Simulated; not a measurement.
A 14-atom cell of Pb3O4 (Pbam) from a materials database at its r2SCAN geometry, run at 3 levels of theory. Calculated for a static, non-magnetic cell.

The PBE+SOC input:
```yaml
crystal:
  lattice:
    - [6.9598139728, 0.0, 0.0]
    - [0.0, 9.9441337173, 0.0]
    - [0.0, 0.0, 3.4489448962]
  atoms:
    - { symbol: Pb, position: [0.0079931043, 0.8099523406, 0.0] }
    - { symbol: Pb, position: [0.4920068957, 0.3099523406, 0.0] }
    - { symbol: Pb, position: [0.0, 0.5, 0.5] }
    - { symbol: Pb, position: [0.5079931043, 0.6900476594, 0.0] }
    - { symbol: Pb, position: [0.9920068957, 0.1900476594, 0.0] }
    - { symbol: Pb, position: [0.5, 0.0, 0.5] }
    - { symbol: O, position: [0.844472118, 0.592436792, 0.0] }
    - { symbol: O, position: [0.155527882, 0.407563208, 0.0] }
    - { symbol: O, position: [0.655527882, 0.092436792, 0.0] }
    - { symbol: O, position: [0.344472118, 0.907563208, 0.0] }
    - { symbol: O, position: [0.8502179685, 0.309519436, 0.5] }
    - { symbol: O, position: [0.6497820315, 0.809519436, 0.5] }
    - { symbol: O, position: [0.3502179685, 0.190480564, 0.5] }
    - { symbol: O, position: [0.1497820315, 0.690480564, 0.5] }
kpoints:
  mp_grid: { grid: [4, 4, 8] }
  band_path:
    path:
      - [0.0, 0.0, 0.0]
      - [0.5, 0.0, 0.0]
      - [0.5, 0.5, 0.0]
      - [0.0, 0.5, 0.0]
      - [0.0, 0.0, 0.5]
      - [0.5, 0.0, 0.5]
      - [0.5, 0.5, 0.5]
      - [0.0, 0.5, 0.5]
      - [0.489583, 0.0, 0.0]
      - [0.4, 0.0, 0.0]
    npoints: 1
hamiltonian:
  xc: pbe
scf:
  occupations: { method: fermi_dirac, width: 0.02 }
  n_extra_bands: 14
magnetization:
  noncollinear: true
  spin_orbit: true
output:
  forces: true
  stress: true
  eigenvalues: true
```

Main results, then, where recorded, the levels near the gap in eV from the Fermi energy (columns number the bands from 0), one row a point of the path (Γ, X, S, Y, Z, U, R, T, Γ–X (0.98), Γ–X (0.80)):
```
Crystal: 14 atoms, lattice volume = 238.699 Å³
Symmetry: 8 space group operations + 8 with time reversal
Magnetic group: BNS 55.354 (UNI 452)
```
```
Basis set: ecut = 420 eV, 4653 PW (Γ)
k-points: 45 of 128
SCF 1 converged in 10 iterations: F = -76202.560159 eV  dr2 = 7.69e-8
Free energy (F): -76202.560159 eV
Fermi energy:    9.262844 eV
--- Forces (eV/Å), atoms counted from 1 ---
  atom   1  Pb    -0.10587      0.20754      0.00000
  atom   2  Pb      0.10587      0.20754      0.00000
  atom   3  Pb      0.00000      0.00000      0.00000
  atom   4  Pb    -0.10587    -0.20754      0.00000
  atom   5  Pb      0.10587    -0.20754      0.00000
  atom   6  Pb      0.00000      0.00000      0.00000
  atom   7  O     -0.19446      0.04987      0.00000
  atom   8  O       0.19446    -0.04987      0.00000
  atom   9  O       0.19446      0.04987      0.00000
  atom  10  O     -0.19446    -0.04987      0.00000
  atom  11  O     -0.23130    -0.09844      0.00000
  atom  12  O       0.23130    -0.09844      0.00000
  atom  13  O     -0.23130      0.09844      0.00000
  atom  14  O       0.23130      0.09844      0.00000
--- Stress (GPa, compression-positive) ---
        3.647924       0.000000       0.000000
        0.000000       4.029529       0.000000
        0.000000       0.000000       4.168012
  P = ⅓ Tr σ = 3.9485 GPa (39.485 kbar)
```

The PBE+SOC gap is indirect, 1.04 eV (Z to Γ–X (0.98 of the way from Γ)), below the direct gap of 1.59 eV at Γ–X (0.80 of the way from Γ).

r2SCAN. Against the first input these blocks differ (the band path and keys that only write files left aside):
```yaml
hamiltonian:
  xc: r2scan
scf:
  occupations: { method: fixed }
  n_extra_bands: 7
```
(magnetization left out)

```
Basis set: ecut = 500 eV, 6045 PW (Γ)
k-points: 45 of 128
SCF 1 converged in 8 iterations: F = -76068.826568 eV  dr2 = 6.99e-8
Free energy (F): -76068.826568 eV
Fermi energy:    8.506577 eV
--- Forces (eV/Å), atoms counted from 1 ---
  atom   1  Pb      0.00033    -0.00095      0.00000
  atom   2  Pb    -0.00033    -0.00095      0.00000
  atom   3  Pb      0.00000      0.00000      0.00000
  atom   4  Pb      0.00033      0.00095      0.00000
  atom   5  Pb    -0.00033      0.00095      0.00000
  atom   6  Pb      0.00000      0.00000      0.00000
  atom   7  O     -0.00111    -0.00148      0.00000
  atom   8  O       0.00111      0.00148      0.00000
  atom   9  O       0.00111    -0.00148      0.00000
  atom  10  O     -0.00111      0.00148      0.00000
  atom  11  O       0.00109    -0.00137      0.00000
  atom  12  O     -0.00109    -0.00137      0.00000
  atom  13  O       0.00109      0.00137      0.00000
  atom  14  O     -0.00109      0.00137      0.00000
--- Stress (GPa, compression-positive) ---
       -0.031560       0.000000       0.000000
        0.000000       0.024918       0.000000
        0.000000       0.000000       0.019006
  P = ⅓ Tr σ = 0.0041 GPa (0.041 kbar)
```
```tsv
band_62	band_63	band_64	band_65	band_66	band_67	band_68
-1.285	-1.252	-0.759	-0.335	1.600	2.149	3.128
-0.951	-0.951	-0.636	-0.636	1.350	1.350	3.303
-0.870	-0.870	-0.813	-0.813	1.655	1.655	3.364
-1.409	-1.409	-0.495	-0.495	1.975	1.975	3.575
-1.095	-1.087	-0.776	0.000	2.211	2.376	2.876
-1.233	-1.233	-1.014	-1.014	2.546	2.546	2.820
-1.017	-1.017	-1.009	-1.009	2.533	2.533	2.755
-1.130	-1.130	-0.389	-0.389	2.359	2.359	2.857
-0.970	-0.933	-0.647	-0.624	1.349	1.353	3.303
-1.148	-0.808	-0.759	-0.538	1.371	1.422	3.314
```

r2SCAN gives an indirect gap of 1.35 eV, from Z to Γ–X (0.98 of the way from Γ); the least direct gap is 1.91 eV at Γ–X (0.80 of the way from Γ). The mean stress is close to zero (0.00 GPa).

PBE0. Against the first input these blocks differ (the band path and keys that only write files left aside):
```yaml
kpoints:
  mp_grid: { grid: [2, 2, 4] }
hamiltonian:
  xc: pbe0
scf:
  occupations: { method: fixed }
  n_extra_bands: 7
```
(magnetization left out)

```
Basis set: ecut = 420 eV, 4653 PW (Γ)
k-points: 12 of 16
SCF 1 stopped early in 5 iterations: F = -75971.834258 eV  dr2 = 2.11e-5
Exchange kernel: α = 0.2500, full range, Wigner–Seitz truncation, v(0) = 8254.7186 eV·Å³, q-mesh 2×2×4
SCF 2 stopped early in 9 iterations: F = -75972.874240 eV  dr2 = 4.46e-6
hybrid outer 1: dexx = +1.087e-1 eV, tail = 2.12e-4 eV
SCF 3 converged in 5 iterations: F = -75972.872820 eV  dr2 = 1.63e-9
hybrid outer 2: dexx = +3.933e-6 eV, tail = 8.53e-8 eV, Δε = 3.73e-3 eV, ΔF = 2.35e-2 eV/Å
SCF 4 converged in 2 iterations: F = -75972.872819 eV  dr2 = 4.79e-10
hybrid outer 3: dexx = +1.892e-9 eV, tail = 1.02e-9 eV, Δε = 5.79e-5 eV, ΔF = 1.81e-4 eV/Å
Free energy (F): -75972.872819 eV
Fermi energy:    7.824037 eV
--- Forces (eV/Å), atoms counted from 1 ---
  atom   1  Pb      0.09214    -0.18600      0.00000
  atom   2  Pb    -0.09214    -0.18600      0.00000
  atom   3  Pb      0.00000      0.00000      0.00000
  atom   4  Pb      0.09214      0.18600      0.00000
  atom   5  Pb    -0.09214      0.18600      0.00000
  atom   6  Pb      0.00000      0.00000      0.00000
  atom   7  O       0.21394    -0.12398      0.00000
  atom   8  O     -0.21394      0.12398      0.00000
  atom   9  O     -0.21394    -0.12398      0.00000
  atom  10  O       0.21394      0.12398      0.00000
  atom  11  O       0.23633      0.16997      0.00000
  atom  12  O     -0.23633      0.16997      0.00000
  atom  13  O       0.23633    -0.16997      0.00000
  atom  14  O     -0.23633    -0.16997      0.00000
--- Stress (GPa, compression-positive) ---
       -0.867074       0.000000       0.000000
        0.000000      -1.701434       0.000000
        0.000000       0.000000      -1.358245
  P = ⅓ Tr σ = -1.3089 GPa (-13.089 kbar)
```
```tsv
band_62	band_63	band_64	band_65	band_66	band_67	band_68
-1.605	-1.437	-0.937	-0.426	2.891	3.449	4.403
-1.230	-1.230	-0.811	-0.811	2.555	2.555	4.556
-1.121	-1.121	-1.049	-1.049	2.922	2.922	4.562
-1.709	-1.709	-0.630	-0.630	3.324	3.324	4.786
-1.384	-1.357	-0.920	0.000	3.368	3.739	4.037
-1.369	-1.369	-1.227	-1.227	3.794	3.794	4.130
-1.292	-1.292	-1.095	-1.095	3.701	3.701	4.164
-1.434	-1.434	-0.442	-0.442	3.511	3.511	4.313
-1.253	-1.208	-0.825	-0.798	2.554	2.556	4.555
-1.468	-1.046	-0.952	-0.689	2.590	2.620	4.577
```

The PBE0 gap is indirect, 2.55 eV (Z to Γ–X (0.98 of the way from Γ)), below the direct gap of 3.28 eV at Γ–X (0.80 of the way from Γ). The mean pressure at these positions is -1.3 GPa, compression counted positive. (The program warns that its thresholds are loose for a hybrid's stress.)

The hybrids run on coarser meshes, which limits their stresses and small splittings of levels.

Totals of different functionals, or with and without spin-orbit coupling, can't be compared.

Only the levels marked +SOC include spin-orbit coupling.

The meshes of the hybrids are coarse, so their gaps aren't converged to the digits shown.

Timing: 6 timed runs behind this (inputs of 14 atoms) took 17 to 78 s of wall time each (median 28 s), on one NVIDIA H100 GPU, with 2 threads of AMD EPYC 7R13 (Zen 3). For example: PBE band structure, 17 s; r2SCAN relaxation, 26 s; PBE relaxation, 30 s; r2SCAN single point, 31 s; PBE0 single point, 78 s. The times give a sense of scale, and aren't a controlled comparison. The hosts were shared with other jobs. The program was a development build.
